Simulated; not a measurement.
# Mg₃Zn: what symmetry allows forces and stress to be

```
CELL_PARAMETERS angstrom
4.27552 0.00000 0.00000
0.00000 4.27552 0.00000
0.00000 0.00000 4.27552
ATOMIC_POSITIONS crystal
Mg 0.50000 0.50000 0.00000
Mg 0.50000 0.00000 0.50000
Mg 0.00000 0.50000 0.50000
Zn 0.00000 0.05263 0.00000
```

Method: DFT PBE, scalar-relativistic, plane waves, PAW.

Plane waves to 420 eV, a k mesh through Γ of 8×8×8 on the computed 4-atom cell and Gaussian smearing (0.05 eV); no spin polarisation.

This distorted cell has space group P4mm, with 8 operations.

Task: Without a calculation: in which directions can each atom feel a force?

Result: A force must be left unchanged by every operation that keeps its atom in place, so it lies in the space that those operations leave fixed. Atoms that the group maps onto each other feel forces of one size.
| atom | site symmetry | operations at the site | equivalent to atom | allowed force (Cartesian) |
| --- | --- | --- | --- | --- |
| Mg1 | 2mm. | 4 | 1 | along (0.00, 1.00, 0.00) |
| Mg2 | 4mm | 8 | 2 | along (0.00, 1.00, 0.00) |
| Mg3 | 2mm. | 4 | 1 | along (0.00, 1.00, 0.00) |
| Zn4 | 4mm | 8 | 4 | along (0.00, 1.00, 0.00) |

That leaves 3 independent force components of 12, tied by 1 condition that the forces sum to zero, so 2 remain. A relaxation in this cell that keeps the symmetry moves the atoms in these directions alone.

Task: And the stress tensor?

Result: It must be invariant under the point group, which leaves 2 independent components: yz, xz, xy vanish; xx = zz.

Task: Do the computed values obey this?

Result: Yes. Forces (eV/Å):
```
Mg1  0.000  0.198  0.000
Mg2  0.000  0.077  0.000
Mg3  0.000  0.198  0.000
Zn4  0.000 -0.473  0.000
```

Stress (GPa, compression positive, xx yy zz yz xz xy): 2.15 2.05 2.15 0.00 0.00 0.00. The program imposes the same operations on density, forces and stress, so this confirms the analysis and is no independent test of the calculation.

Cost: the PBE single point behind this (4 atoms in its input) took 23 s of wall time on one thread (processor not recorded). Command: `dft run input.yaml --threads 1 --pin off --max-ram 1331MiB --backend cpu --events-out ev --progress --plain --runs-dir out`. The program was a development build.
